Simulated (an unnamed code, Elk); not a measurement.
## Ba (Fm-3m): two all-electron programs compared

```
CELL_PARAMETERS angstrom
0.00000 3.23267 3.23267
3.23267 0.00000 3.23267
3.23267 3.23267 0.00000
ATOMIC_POSITIONS crystal
Ba 0.00000 0.00000 0.00000
```

Cell and positions are as listed in the database, not relaxed. Both programs use LDA, scalar-relativistic bands, a 8×8×8 mesh for the density and a 12×12×12 mesh for the levels. Elk 11.2.3 with local patches: APW+lo, RKmax 7.5, extra and conduction local orbitals on the fine mesh. The unnamed code: LAPW with a basis error target of 1 meV/atom.

Question: How do the interband spectra along x compare, as means of ε₂ over windows of 3 eV (independent particles; Gaussian lines of σ = 0.15 eV in the unnamed code, Lorentzian lines of half width 0.19 eV in Elk)?

Answer: 

| window (eV) | Elk | unnamed code | unnamed code/Elk |
| --- | --- | --- | --- |
| 3 to 6 | 1.44 | 1.26 | 0.87 |
| 6 to 9 | 0.23 | 0.16 | 0.68 |
| 9 to 12 | 0.10 | 0.06 | – |
| 12 to 15 | 0.74 | 0.72 | 0.98 |
| 15 to 18 | 1.90 | 2.00 | 1.05 |
| 18 to 21 | 1.05 | 1.08 | 1.03 |
| 21 to 24 | 0.30 | 0.28 | 0.92 |
| 24 to 27 | 0.12 | 0.11 | 0.89 |

Lorentzian tails move some weight between windows, most of all next to a gap or a strong peak.

Known limits: large density of states at the Fermi level, a magnetic or distorted state may lie lower; these sums move with the mesh, by several per cent and more for small sheets; Fermi surface not resolved by the mesh.

Wall times: LDA band structure in the unnamed code, 12 s on one thread of Intel Xeon 6975P-C (Granite Rapids). Each time covers all that its run computed. The hosts were shared, so the times are rough. The unnamed code was a development build.
